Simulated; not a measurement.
# HfS (P-6m2): further runs

Aim: see how the results for HfS move with the level of theory and the settings. Levels: LDA, PBE. Tasks: single point, equation of state, phonons.

All numbers are computed with an electronic-structure code; they aren't measurements. Logs are shortened: lines on timing, memory, paths and dates and some standing lists are left out, and cuts for length are marked.

## (1) Starting point

It takes space group P-6m2 (No. 187, hexagonal). The conventional cell has a = 3.385 Å, b = 3.385 Å, c = 3.429 Å, α = 90.00°, β = 90.00°, γ = 120.00°. Hf (site symmetry -6m2) is surrounded by 6 S at 2.60 Å. S (site symmetry -6m2) has 6 Hf at 2.60 Å as nearest neighbours.

The cell comes from a database or a generator and needn't be the stable form of this composition.

## (2) Single point, LDA, 16.00 Å³/atom (volume scaled by 0.94)

File input.yaml:

```yaml
crystal:
  lattice:
    - [3.3160909735, 0.0, 0.0]
    - [-1.6580454868, 2.8718190243, 0.0]
    - [0.0, 0.0, 3.3592319099]
  atoms:
    - { symbol: Hf, position: [0.0, 0.0, 0.0] }
    - { symbol: S, position: [0.6666666667, 0.3333333333, 0.5] }
hamiltonian:
  xc: lda
  pseudopotentials: { kind: paw }
kpoints:
  mp_grid: { grid: [9, 9, 8] }
scf:
  occupations: { method: fermi_dirac, width: 0.05 }
output:
  forces: true
  stress: true
  eigenvalues: true
```

Potentials or basis: built-in PAW.

Started as:

```
> dft run input.yaml --threads 2 --pin off --max-ram 5632MiB --backend cpu --events-out ev --progress --plain --runs-dir out
```

The program printed:

```text
Warning: RAYON_NUM_THREADS=2 ignored (pool sized by the plan → 2); use --threads N
Engine: dft, aarch64-unknown-linux-gnu
Pseudopotentials: kind: paw
Pseudopotential: Hf, paw, valence charge 26, recommended cutoff 420 eV (normal), Hf.paw
Pseudopotential: S, paw, valence charge 6, recommended cutoff 420 eV (normal), S.paw
Functional definition: SPW92
  exchange = slater_x
  correlation = pw_c
Crystal: 2 atoms, lattice volume = 31.991 Å³
Basis set: ecut = 420 eV, 635 PW (Γ)
Bands: 20, of which v1, the nominal top of the filled ones, is band 16 counted from 1 (15 counted from 0)
Symmetry: 12 space group operations
Space group: P-6m2 (ITA 187), of the structure as read, at distance tolerance 3.2e-5 Å
k-points: 60 of 648 (time reversal used)
Non-local potential: Hf, projectors of the file, l = 0: 3, l = 1: 2, l = 2: 2, l = 3: 3
Non-local potential: S, projectors of the file, l = 0: 2, l = 1: 2, l = 2: 2
PAW form: soft (Blöchl's): semilocal exchange-correlation on the pseudo side does not see the compensation charge
PAW frozen core: Hf, regenerated for the run's functional, and the local potential with it (the file was generated under x = pbe(κ = 0.804, μ = 0.2195149727645171), c = pbe(β = 0.06672455060314922))
PAW frozen core: S, regenerated for the run's functional, and the local potential with it (the file was generated under x = pbe(κ = 0.804, μ = 0.2195149727645171), c = pbe(β = 0.06672455060314922))
PAW one-centre angular grid: Hf, 590 points (default); XC on 64 Gauss nodes
PAW one-centre angular grid: S, 110 points (default); XC on 64 Gauss nodes
Initial density: superposition of atomic densities (neutral atoms: chi_scale 0, normalization atom), corrected by the library's trained network
Initial wavefunctions: pseudopotential atomic-orbital guess
Functional: x = slater, c = lda
SCF iter   1: F=—  HF=-16349.812088 eV  |F-HF|=—  |Δ(HF+E_count)|=         —  Δρ=6.99e-3  dr2=1.25e-2  ethr=1.77e-3  ⟨swp⟩=5.2  Hψ=5301  notcnv=0
preconditioner: auto → none  [insulator: Δε(μ)=0.242 eV  Ē_g=17.403 eV  σ=0.050 eV  W_gap=0.52  n_scr=8 (ndim 8)  ℏωp=36.0 eV  f_vac=0.000  D(μ)=0.13/eV (n_scr^D=0)  ε∞_Penn≈5.3]
SCF iter   2: F=—  HF=-16349.807419 eV  |F-HF|=—  |Δ(HF+E_count)|=   4.67e-3  Δρ=2.96e-3  dr2=1.28e-3  ethr=3.91e-5  ⟨swp⟩=2.0  Hψ=1937  notcnv=0
SCF iter   3: F=—  HF=-16349.807071 eV  |F-HF|=—  |Δ(HF+E_count)|=   3.48e-4  Δρ=7.81e-4  dr2=1.46e-4  ethr=3.99e-6  ⟨swp⟩=2.0  Hψ=1931  notcnv=0
SCF iter   4: F=—  HF=-16349.807041 eV  |F-HF|=—  |Δ(HF+E_count)|=   3.06e-5  Δρ=2.82e-4  dr2=2.30e-5  ethr=4.58e-7  ⟨swp⟩=2.0  Hψ=1997  notcnv=0
SCF iter   5: F=—  HF=-16349.807033 eV  |F-HF|=—  |Δ(HF+E_count)|=   7.27e-6  Δρ=7.49e-5  dr2=1.20e-6  ethr=7.20e-8  ⟨swp⟩=2.0  Hψ=2024  notcnv=0
SCF iter   6: F=-16349.807033 eV  HF=-16349.807033 eV  |F-HF|=4.36e-8  |Δ(HF+E_count)|=   1.69e-7  Δρ=1.53e-5  dr2=2.56e-8  ethr=3.13e-10  ⟨swp⟩=3.8  Hψ=5423  notcnv=0
SCF 1 converged in 6 iterations: F = -16349.807033 eV  dr2 = 2.56e-8
SCF converged after 6 iterations
Free energy (F): -16349.807033 eV
Harris-Foulkes:  -16349.807033 eV  (|F-HF|=4.36e-8)
Internal energy: -16349.806027 eV  (E = F + TS)
E sigma→0 (E₀):  -16349.806530 eV
Entropy (-TS):   -0.001006 eV (-0.503 meV/atom)
Fermi energy:    19.510941 eV
--- Per-component energies (eV) ---
  E_band       = 74.467828
  E_kinetic    = 539.536400
  E_local      = -5522.159598  (includes V_loc(G=0)·N_el)
  E_nonlocal   = -1203.660340
  E_hartree    = 2605.210686
  E_xc         = -397.440976
  E_vxc        = -359.205453  (∫ρ·V_xc dr)
  E_paw        = -7254.650939  (= ΣΔE_a)
  E_vpaw       = 1409.531045  (= ΣTr[D̂ρ^β])
  E_aug_tail   = 0.000000  (compensation charges beyond the density's cutoff)
  E_ewald      = -5119.251699
  E_core_change = 2.610440  (= ΣΔE_core)
  E_smearing   = -0.001006  (= −TS)
  E_closure    = -0.000000  (closes the sum)
  Σ components = -16349.807033   (vs F -16349.807033, Δ=0.00e0)
--- Forces (eV/Å), atoms counted from 1 ---
  atom   1  Hf     0.00000000    -0.00000000     0.00000000
  atom   2  S      0.00000000     0.00000000     0.00000000
  max |Σ_I F_I| component: 5.55e-17 eV/Å
--- Stress (GPa, compression-positive) ---
        2.964555      -0.000000      -0.000000
       -0.000000       2.964555      -0.000000
       -0.000000      -0.000000       3.417385
  P = ⅓ Tr σ = 3.1155 GPa (31.155 kbar)
--- Band table (eV; the first three rows and the last of 60) ---
  k-point 0: bands = ["-42.7778", "-11.5749", "-11.2929", "-11.2929", "3.0004", "7.2077", "7.2097", "7.2097", "7.2104", "7.2104", "7.2459", "7.2998", "15.5048", "15.5048", "15.8939", "16.2307", "21.6010", "22.2521", "22.2521", "22.7691"]
  k-point 1: bands = ["-42.7761", "-11.6312", "-11.2885", "-11.2885", "3.2180", "7.2028", "7.2054", "7.2054", "7.2155", "7.2155", "7.2457", "7.2998", "14.3142", "15.5901", "15.5901", "17.6305", "20.9785", "20.9785", "22.0448", "23.7792"]
  k-point 2: bands = ["-42.7721", "-11.7641", "-11.2776", "-11.2776", "3.7965", "7.1937", "7.1980", "7.1980", "7.2252", "7.2252", "7.2436", "7.2999", "12.5460", "15.7890", "15.7890", "19.2381", "19.9172", "19.9172", "22.9905", "23.3599"]
  k-point 59: bands = ["-42.7400", "-11.7912", "-11.6004", "-11.5527", "4.9855", "7.2154", "7.2156", "7.2236", "7.2241", "7.2469", "7.2816", "7.3192", "11.9668", "12.9188", "14.5133", "19.2997", "22.2723", "23.8338", "24.0888", "25.6931"]
```

Wall time 2 s (2 threads of Arm Neoverse V1, shared host); peak memory 0.33 GiB.

What came out:

* Free energy: -16349.8070 eV
* Pressure: 3.1 GPa
* Band gap on the k mesh: none (metal or under the smearing width)

Caveat: the PAW data sets come from PBE, with cores solved anew for the run's functional, which leaves a small shift of forces and pressure.

## (3) Single point, LDA, 16.34 Å³/atom (volume scaled by 0.96)

Changes to input.yaml since step 2:

```diff
@@ -2,5 +2,5 @@
   lattice:
-    - [3.3160909735, 0.0, 0.0]
-    - [-1.6580454868, 2.8718190243, 0.0]
-    - [0.0, 0.0, 3.3592319099]
+    - [3.3394444963, 0.0, 0.0]
+    - [-1.6697222482, 2.8920437683, 0.0]
+    - [0.0, 0.0, 3.3828892521]
   atoms:
```

Potentials or basis: built-in PAW.

Started as:

```
> dft run input.yaml --threads 2 --pin off --max-ram 5632MiB --backend cpu --events-out ev --progress --plain --runs-dir out
```

Wall time 2.2 s (2 threads of Arm Neoverse V1, shared host); peak memory 0.33 GiB.

Results (log left out):

- Free energy: -16349.8120 eV
- Pressure: -0.7 GPa
- Band gap on the k mesh: none (metal or under the smearing width)

Caveat: the PAW data sets come from PBE, with cores solved anew for the run's functional, which leaves a small shift of forces and pressure.

## (4) Single point, LDA, 16.68 Å³/atom (volume scaled by 0.98)

Changes to input.yaml since step 3:

```diff
@@ -2,5 +2,5 @@
   lattice:
-    - [3.3394444963, 0.0, 0.0]
-    - [-1.6697222482, 2.8920437683, 0.0]
-    - [0.0, 0.0, 3.3828892521]
+    - [3.3624758758, 0.0, 0.0]
+    - [-1.6812379379, 2.911989528, 0.0]
+    - [0.0, 0.0, 3.4062202601]
   atoms:
```

Started as:

```
> dft run input.yaml --threads 2 --pin off --max-ram 5632MiB --backend cpu --events-out ev --progress --plain --runs-dir out
```

Wall time 4 s (2 threads of Arm Neoverse V1, shared host); peak memory 0.33 GiB.

The run converged. Its results:

| Item | Value |
| --- | --- |
| Free energy | -16349.8018 eV |
| Pressure | -4.1 GPa |
| Band gap on the k mesh | none (metal or under the smearing width) |

Caveat: the PAW data sets come from PBE, with cores solved anew for the run's functional, which leaves a small shift of forces and pressure.

## (5) Single point, LDA, 17.02 Å³/atom

Changes to input.yaml since step 4:

```diff
@@ -2,5 +2,5 @@
   lattice:
-    - [3.3624758758, 0.0, 0.0]
-    - [-1.6812379379, 2.911989528, 0.0]
-    - [0.0, 0.0, 3.4062202601]
+    - [3.3851959966, 0.0, 0.0]
+    - [-1.6925979983, 2.9316657298, 0.0]
+    - [0.0, 0.0, 3.42923596]
   atoms:
```

Started as:

```
> dft run input.yaml --threads 2 --pin off --max-ram 5632MiB --backend cpu --events-out ev --progress --plain --runs-dir out
```

It took 3.5 s on 2 threads of Arm Neoverse V1, shared host; peak memory 0.33 GiB.

The run converged. Its results:

```
Free energy            : -16349.7778 eV
Pressure               : -7.1 GPa
Band gap on the k mesh : none (metal or under the smearing width)
```

Caveat: the PAW data sets come from PBE, with cores solved anew for the run's functional, which leaves a small shift of forces and pressure.

## (6) Single point, LDA, 17.36 Å³/atom (volume scaled by 1.02)

Changes to input.yaml since step 5:

```diff
@@ -2,5 +2,5 @@
   lattice:
-    - [3.3851959966, 0.0, 0.0]
-    - [-1.6925979983, 2.9316657298, 0.0]
-    - [0.0, 0.0, 3.42923596]
+    - [3.4076151665, 0.0, 0.0]
+    - [-1.7038075832, 2.9510813005, 0.0]
+    - [0.0, 0.0, 3.4519467938]
   atoms:
@@ -19 +19,5 @@
   eigenvalues: true
+  write_density: true
+  write_potential: true
+  elf: true
+  volumetric_format: npy
```

Potentials or basis: built-in PAW.

Started as:

```
> dft run input.yaml --threads 2 --pin off --max-ram 5632MiB --backend cpu --events-out ev --progress --plain --runs-dir out
```

Run time: 5.3 s. Hardware: 2 threads of Arm Neoverse V1, shared host; peak memory 0.34 GiB.

The run converged. Its results:

- Free energy: -16349.7417 eV
- Pressure: -9.8 GPa
- Band gap on the k mesh: none (metal or under the smearing width)

Caveat: the PAW data sets come from PBE, with cores solved anew for the run's functional, which leaves a small shift of forces and pressure.

## (7) Single point, LDA, 17.70 Å³/atom (volume scaled by 1.04)

File input.yaml:

```yaml
crystal:
  lattice:
    - [3.4297431577, 0.0, 0.0]
    - [-1.7148715789, 2.970244703, 0.0]
    - [0.0, 0.0, 3.4743626608]
  atoms:
    - { symbol: Hf, position: [0.0, 0.0, 0.0] }
    - { symbol: S, position: [0.6666666667, 0.3333333333, 0.5] }
hamiltonian:
  xc: lda
  pseudopotentials: { kind: paw }
kpoints:
  mp_grid: { grid: [9, 9, 8] }
scf:
  occupations: { method: fermi_dirac, width: 0.05 }
output:
  forces: true
  stress: true
  eigenvalues: true
```

Started as:

```
> dft run input.yaml --threads 2 --pin off --max-ram 5632MiB --backend cpu --events-out ev --progress --plain --runs-dir out
```

It took 4.1 s on 2 threads of Arm Neoverse V1, shared host; peak memory 0.33 GiB.

It converged, with:

```yaml
Free_energy: -16349.6946 eV
Pressure: -12.3 GPa
Band_gap_on_the_k_mesh: none (metal or under the smearing width)
```

Caveat: the PAW data sets come from PBE, with cores solved anew for the run's functional, which leaves a small shift of forces and pressure.

## (8) Single point, LDA, 18.04 Å³/atom (volume scaled by 1.06)

Changes to input.yaml since step 7:

```diff
@@ -2,5 +2,5 @@
   lattice:
-    - [3.4297431577, 0.0, 0.0]
-    - [-1.7148715789, 2.970244703, 0.0]
-    - [0.0, 0.0, 3.4743626608]
+    - [3.4515892445, 0.0, 0.0]
+    - [-1.7257946223, 2.9891639692, 0.0]
+    - [0.0, 0.0, 3.4964929559]
   atoms:
```

Started as:

```
> dft run input.yaml --threads 2 --pin off --max-ram 5632MiB --backend cpu --events-out ev --progress --plain --runs-dir out
```

Run time: 3.9 s. Hardware: 2 threads of Arm Neoverse V1, shared host; peak memory 0.33 GiB.

Results (log left out):

* Free energy: -16349.6378 eV
* Pressure: -14.4 GPa
* Band gap on the k mesh: none (metal or under the smearing width)

Caveat: the PAW data sets come from PBE, with cores solved anew for the run's functional, which leaves a small shift of forces and pressure.

## (9) Equation of state, LDA

Potentials or basis: built-in PAW.

No new run: the results of the series are fitted here.

Results:

| Property | Result |
| --- | --- |
| Equilibrium volume | 16.27 Å³/atom |
| Bulk modulus at fixed shape and positions | 176 GPa |
| Pressure derivative of the bulk modulus | 4.4 |

Energy against volume, from the lowest point:
```tsv
volume (Å³/atom)	energy (meV/atom)
15.995	2.51
16.336	0.00
16.676	5.14
17.016	17.10
17.357	35.18
17.697	58.72
18.037	87.14
```

Caveat: the cell was scaled at fixed shape and fractional positions, which overstates the stiffness of a crystal with free parameters, most of all of layers and chains. The run has no spin-orbit coupling, so splittings on Hf are missing.

## (10) Phonons, PBE

File input.yaml:

```yaml
crystal:
  lattice:
    - [3.3851959966, 0.0, 0.0]
    - [-1.6925979983, 2.9316657298, 0.0]
    - [0.0, 0.0, 3.42923596]
  atoms:
    - { symbol: Hf, position: [0.0, 0.0, 0.0] }
    - { symbol: S, position: [0.6666666667, 0.3333333333, 0.5] }
hamiltonian:
  xc: pbe
  pseudopotentials: { kind: paw }
kpoints:
  mp_grid: { grid: [8, 8, 8] }
scf:
  occupations: { method: fermi_dirac, width: 0.05 }
phonons:
  method: dfpt
  qmesh: [2, 2, 2]
  temperatures: { t_max: 1000, t_step: 100 }
  qpath:
    path:
      - [[0.0, 0.0, 0.0], [0.5, 0.0, 0.0], [0.3333333333, 0.3333333333, 0.0], [0.0, 0.0, 0.0], [0.0, 0.0, 0.5], [0.5, 0.0, 0.5], [0.3333333333, 0.3333333333, 0.5], [0.0, 0.0, 0.5]]
      - [[0.5, 0.0, 0.5], [0.5, 0.0, 0.0]]
      - [[0.3333333333, 0.3333333333, 0.0], [0.3333333333, 0.3333333333, 0.5]]
    npoints: 8
```

Potentials or basis: built-in PAW.

Started as:

```
> dft run input.yaml --threads 2 --pin off --max-ram 5632MiB --backend cpu --events-out ev --progress --plain --runs-dir out
```

The program printed:

```text
Warning: phonons: the dynamical matrix that this run interpolates holds no multipole term above the dipole-dipole one, and a site of this crystal is no centre of inversion, so its interpolated transverse optical and acoustic branches and sound speeds can stay off near Gamma, and the density of states and the thermodynamics with them. What a run solves at a wave vector of phonons.qpoints, Gamma apart, where the deck admits one, is free of this, and under fd what a larger phonons.supercell samples
Warning: RAYON_NUM_THREADS=2 ignored (pool sized by the plan → 2); use --threads N
Engine: dft, aarch64-unknown-linux-gnu
Pseudopotentials: kind: paw
Pseudopotential: Hf, paw, valence charge 26, recommended cutoff 420 eV (normal), Hf.paw
Pseudopotential: S, paw, valence charge 6, recommended cutoff 420 eV (normal), S.paw
Functional definition: PBE
  parameter kappa = 0.804
  parameter beta = 0.06672455060314922
[... 73 lines left out ...]
  ASR residual: 7.132e-5 → 0.000e0 eV/Å²; symmetrization residual: 5.802e-7 eV/Å²
  ASR residual per site (eV/Å²): 7.13e-5 6.55e-5
  Γ frequencies (cm⁻¹): 0.00 0.00 0.00 298.34 315.16 315.16
--- Phonons (arbitrary-q DFPT): 4 irreducible q on the 2×2×2 mesh ---
  q = [0.0000, 0.0000, 0.0000] (star 1, of the zone-centre solve; hermiticity 1.17e-7, symmetrization 2.93e-12): -0.00 -0.00 -0.00 298.34 315.16 315.16
  q = [0.0000, 0.0000, -0.5000] (star 1, 4 solved perturbations in 310 linear systems a pass and spin channel, the states on 105 of 512 k-point pairs; hermiticity 1.23e-9, symmetrization 1.43e-9): 130.05 130.05 170.60 268.76 268.76 335.68
  q = [0.0000, -0.5000, 0.0000] (star 3, 6 solved perturbations on 105 of 512 k-point pairs; hermiticity 1.20e-5, symmetrization 6.72e-7): 109.04 148.94 161.00 306.43 308.32 352.62
  q = [0.0000, -0.5000, -0.5000] (star 3, 6 solved perturbations on 105 of 512 k-point pairs; hermiticity 3.13e-6, symmetrization 1.19e-6): 134.40 142.47 152.61 312.32 345.56 357.19
  sum rule: each row above includes the acoustic sum rule's correction from the zone centre's row sums; it moved no ω² by more than (0.75 cm⁻¹)²
  mesh force constants: q→R imaginary residual 1.68e-17; ASR residual 7.132e-5 → 0.000e0 eV/Å²; symmetrization residual 1.599e-14 eV/Å²
  interpolated dispersion: 75 rows × 6 modes
  density of states and harmonic sums: on the 22×22×18 q-mesh, interpolated from the force constants of a 2×2×2 supercell (no non-analytic term)
  largest difference from the sums on the solved wave vectors: F 7.41e-2 eV, S 1.06e-4 and C_V 3.23e-5 eV/K
  zero-point energy: 0.084569 eV/cell   skipped modes (ω ≤ 0): 3   left out of the sums: 5.74e-5 of the cell's modes: C_V's classical limit lies that fraction below 3 k_B per atom; for a crystal, a wire or a layer, F and S can be off by more, and a phonons.interpolated_qmesh denser along its periods is the remedy for the sampling
```

phdos.tsv:

```text
# omega_inv_cm	omega_thz	g_bin_mean(omega)[modes/inv_cm]
# format = dft-phdos/2
# interpolated_qmesh = 22 22 18
# force_constants_supercell = 2 2 2
# lo_to_splitting: not included (the non-analytic LO-TO correction is not applied to the interpolated dynamical matrix; polar crystals: no LO-TO splitting at GAMMA, and LO and other optical branches, acoustic branches and sound speeds, and with them the density of states and the thermodynamics, can be off between the wave vectors that the force constants were sampled on, most near GAMMA; a larger extent of the force constants narrows that region and is not shown to mend the acoustic slopes)
# g_bin_mean(omega): the modes in a bin one row spacing wide, centred on omega, divided by that spacing. A flat band (one whose frequency is the same at every q-point) is counted whole in the row whose bin holds it (on the edge of two bins, in the lower row). The modes of the run's own cell are the sum of g_bin_mean times the row spacing in inv_cm (a plain sum, not the trapezoid rule); for a one-atom cell on a GAMMA-only q-mesh every row is zero, so that sum is 0, not 3
0.000000	0.000000	7.863511e-9
0.714379	0.021417	2.044513e-7
1.428757	0.042833	7.706240e-7
2.143136	0.064250	1.714245e-6
2.857514	0.085666	3.035315e-6
3.571893	0.107083	4.733833e-6
[... 493 lines left out ...]
356.474888	10.686848	8.719531e-3
357.189266	10.708265	6.574510e-4
```

Wall time 83 s (2 threads of Arm Neoverse V1, shared host); peak memory 0.56 GiB.

Results:

```
Free energy              : -16626.4081 eV
Band gap on the k mesh   : none (metal or under the smearing width)
Highest phonon frequency : 357 cm⁻¹
```

Levels at points of the mesh, in eV from the Fermi level:
| k point | band 12 | band 13 | band 14 | band 15 | band 16 | band 17 | band 18 | band 19 | band 20 |
| --- | --- | --- | --- | --- | --- | --- | --- | --- | --- |
| (0.00, 0.00, 0.00) | -12.50 | -4.04 | -4.04 | -3.82 | -3.12 | 1.57 | 2.57 | 2.57 | 2.95 |
| (0.00, 0.00, -0.50) | -12.50 | -8.84 | -3.58 | -3.58 | -0.01 | -0.01 | 2.04 | 2.04 | 2.21 |
| (0.00, -0.50, 0.00) | -12.50 | -8.15 | -5.07 | -3.74 | -2.55 | 1.52 | 3.46 | 3.56 | 4.19 |
| (0.00, -0.50, -0.50) | -12.52 | -6.92 | -6.62 | -5.19 | -1.13 | 2.67 | 3.92 | 4.04 | 5.24 |

Phonon frequencies in cm⁻¹ (negative: imaginary):
```tsv
q point	frequencies
(0.000, 0.000, 0.000)	0 0 0 298 315 315
(0.000, 0.000, -0.500)	130 130 171 269 269 336
(0.000, -0.500, 0.000)	109 149 161 306 308 353
(0.000, -0.500, -0.500)	134 142 153 312 346 357
```

Caveat: the q mesh is small, so phonon branches between its points and thermal values are rough.
